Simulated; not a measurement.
A 5-atom cell of CaCd2As2 started from a crystallographic database, relaxed with r2SCAN. It is trigonal, P-3m1 (No. 164); a = 4.409 Å, c = 7.192 Å in the conventional setting, 24.21 Å³ an atom. Ca is surrounded by 6 As at 3.06 Å; Cd is surrounded by 4 As at 2.71–2.85 Å; As is surrounded by 4 Cd at 2.71–2.85 Å and 3 Ca at 3.06 Å.

The axes x, y and z are those of this cell:
```xyz
5
Lattice="4.4088 0.0000 0.0000 -2.2044 3.8182 0.0000 0.0000 0.0000 7.1921" Properties=species:S:1:pos:R:3 pbc="T T T"
Ca    0.0000    0.0000    0.0000
Cd    0.0000    2.5454    4.5572
Cd    2.2044    1.2727    2.6349
As    0.0000    2.5454    1.7071
As    2.2044    1.2727    5.4850
```

Unstrained: The r2SCAN gap is direct at Γ: 0.768 eV. The HSE06 gap is direct at Γ: 0.962 eV. Meshes: r2SCAN 6×6×4, HSE06 6×6×2. Strains are changes of length per length, and xy shears are angles. After each strain the atoms were relaxed again with r2SCAN within the symmetry that the strain leaves, so tilts or polar shifts that break it weren't tested; points keep the names that they have in the unstrained zone. No spin polarisation and no zero-point or thermal motion.

Question: Estimate what uniaxial +1.53 % along z, other directions held does to the gap.

Answer: r2SCAN: the gap goes from 0.768 to 0.703 eV (-0.065 eV); with r2SCAN the top three valence levels at Γ, grouped 2+1 from the top over 143 meV, become 2+1 over 194 meV. HSE06: the gap goes from 0.962 to 0.891 eV (-0.071 eV). The r2SCAN energy rises by 1.5 meV an atom.

Question: Estimate what uniaxial +5.79 % along y, other directions held does to the gap.

Answer: r2SCAN: the gap goes from 0.768 to 0.428 eV (-0.340 eV); with r2SCAN the top three valence levels at Γ, grouped 2+1 from the top over 143 meV, become 1+1+1 over 328 meV. HSE06: the gap goes from 0.962 to 0.597 eV (-0.365 eV). The r2SCAN energy rises by 25.2 meV an atom.

Question: Estimate what xy shear, engineering strain (angle) +5.09 % does to the gap.

Answer: r2SCAN: the gap goes from 0.768 to 0.594 eV (-0.174 eV); with r2SCAN the top three valence levels at Γ, grouped 2+1 from the top over 143 meV, become 1+1+1 over 354 meV. HSE06: the gap goes from 0.962 to 0.787 eV (-0.175 eV). The r2SCAN energy rises by 7.0 meV an atom.

Spin-orbit coupling is left out.

The meshes of the hybrids are coarse, so their gaps aren't converged to the digits shown.

The splittings at Γ are without spin-orbit coupling, which regroups them where it is of like size or larger.

Wall times with 5 atoms in the input: r2SCAN single point (4 runs), 6.6 to 21 s each; HSE06 single point (4 runs), 90 s to 2.7 min each. They ran on 4 threads of Arm Neoverse V1. Launch command: `dft run input.yaml --threads 4 --pin off --max-ram 4608MiB --backend cpu --events-out ev --progress --plain --runs-dir out`. Each time covers all that its run computed. The hosts were shared with other jobs. The program was a development build.
